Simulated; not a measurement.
Crystal: BaAs2Pd2.

```
Ba Pd As
1.0
     4.37614    0.00000    0.00000
     0.00000    4.37614    0.00000
     0.00000    0.00000    5.78548
Ba Pd As
1 2 2
Direct
  0.00000 0.00000 0.00000
  0.00000 0.50000 0.50000
  0.50000 0.00000 0.50000
  0.50000 0.50000 0.27529
  0.50000 0.50000 0.72471
```

The cell is a database's computed one.

| Property | Result |
| --- | --- |
| Program | unnamed code |
| Task | relaxation of cell and atoms |
| Functional | revPBE |
| Dispersion | D4 |
| Potentials or basis | built-in PAW |
| Cutoff | 420 eV (not typed: the program's choice for these potentials) |
| k mesh | 6 × 6 × 5 |
| Occupations | fermi-dirac, width 0.05 eV |
| Spin | no spin polarisation |

At the start: volume 22.16 Å³/atom.

Task: How do energy, volume and symmetry change on relaxing?

Result: It ends after 5 steps and the volume is 21.46 Å³/atom (-3.2 %); space group P4/mmm (No. 123, to 0.05 Å).

Step by step:
```
step  energy change (eV)  largest force (eV/Å)  volume (Å³)
   1              0.0000                0.7066       110.80
   2             -0.0582                0.1961       107.51
   3             -0.0618                0.0018       107.73
   4             -0.0622                0.0002       107.28
   5             -0.0614                0.0001       107.28
```

Final structure:
```yaml
crystal:
  lattice:
    - [4.35572, 0.00000, 0.00000]
    - [0.00000, 4.35572, 0.00000]
    - [0.00000, 0.00000, 5.65453]
  atoms:
    - { symbol: Ba, position: [0.00000, 0.00000, 0.00000] }
    - { symbol: Pd, position: [0.00000, 0.50000, 0.50000] }
    - { symbol: Pd, position: [0.50000, 0.00000, 0.50000] }
    - { symbol: As, position: [0.50000, 0.50000, 0.25807] }
    - { symbol: As, position: [0.50000, 0.50000, 0.74193] }
```

Caveat: the plane-wave basis is chosen anew once the cell has moved, so the energies of steps on either side of that aren't comparable; the PAW data sets come from PBE, with cores solved anew for the run's functional, which leaves a small shift of forces and pressure.

Time and hardware: the revPBE+D4 cell relaxation behind this (5 atoms in its input) needed 20 s of wall time on 2 threads of Intel Xeon Platinum 8259CL (Skylake/Cascade Lake), with a peak memory of 0.54 GiB. The command was `dft run input.yaml --threads 2 --pin off --max-ram 5632MiB --backend cpu --events-out ev --progress --plain --runs-dir out`. The host was shared, and the program was a development build.
